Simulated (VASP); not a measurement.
## VASP inputs for AgI (strained database structure)

INCAR

```
LASPH = .TRUE.
LCHARG = .TRUE.
GGA = PE
ISIF = 2
LREAL = .FALSE.
PREC = Accurate
LELF = .TRUE.
LWAVE = .FALSE.
ISMEAR = -1
EDIFF = 1E-7
ENCUT = 520
NBANDS = 26
NELM = 120
NSW = 0
IBRION = -1
SIGMA = 0.02
```

KPOINTS

```
KPOINTS created by Atomic Simulation Environment
0
Gamma
6 6 4
0 0 0
```

KPOINTS_OPT

```
special points
6
Reciprocal
0.0000000000 0.0000000000 0.0000000000 1
0.0000000000 0.5000000000 0.0000000000 1
0.5000000000 0.5000000000 0.0000000000 1
0.0000000000 0.0000000000 0.5000000000 1
0.0000000000 0.5000000000 0.5000000000 1
0.5000000000 0.5000000000 0.5000000000 1
```

POSCAR

```
Ag I
 1.0000000000000000
     4.3953279702000003   -0.0087906559000000    0.0000000000000000
    -0.0087906559000000    4.3953279702000003    0.0000000000000000
     0.0000000000000000    0.0000000000000000    6.4313930471000003
 Ag  I
   2   2
Cartesian
  0.0000000000000000  0.0000000000000000  0.0000000000000000
  2.1932686571499995  2.1932686571500000  0.0000000000000000
 -0.0043953279500000  2.1976639851000002  4.5574124843418007
  2.1976639851000002 -0.0043953279500000  1.8739805627581991
```

VASP ran with the recommended PBE PAW datasets (36 valence electrons in the cell).

Question: What does this run give?

Answer: gap between bands v and c 1.33 eV; least direct gap 1.33 eV; pressure 1.7 GPa; largest force 0.04 eV/Å.

Band v is the last that the valence electrons fill when counted band by band, and c is the next. Levels in eV from the top of v:

| point | v−1 | v | c | c+1 |
| --- | --- | --- | --- | --- |
| Γ | -0.01 | 0.00 | 1.33 | 3.98 |
| X | -0.65 | -0.65 | 3.63 | 3.63 |
| M | -1.86 | -1.84 | 3.16 | 3.20 |
| Z | -0.61 | -0.61 | 3.04 | 4.05 |
| R | -0.59 | -0.59 | 2.42 | 2.42 |
| A | -1.55 | -1.53 | 4.49 | 4.53 |

Cost: the PBE single point behind this (4 atoms in its input) took 84 s of wall time on one MPI rank of Intel Xeon Platinum 8488C. Command: `mpirun -np 1 vasp_std`. The host was shared with other jobs.
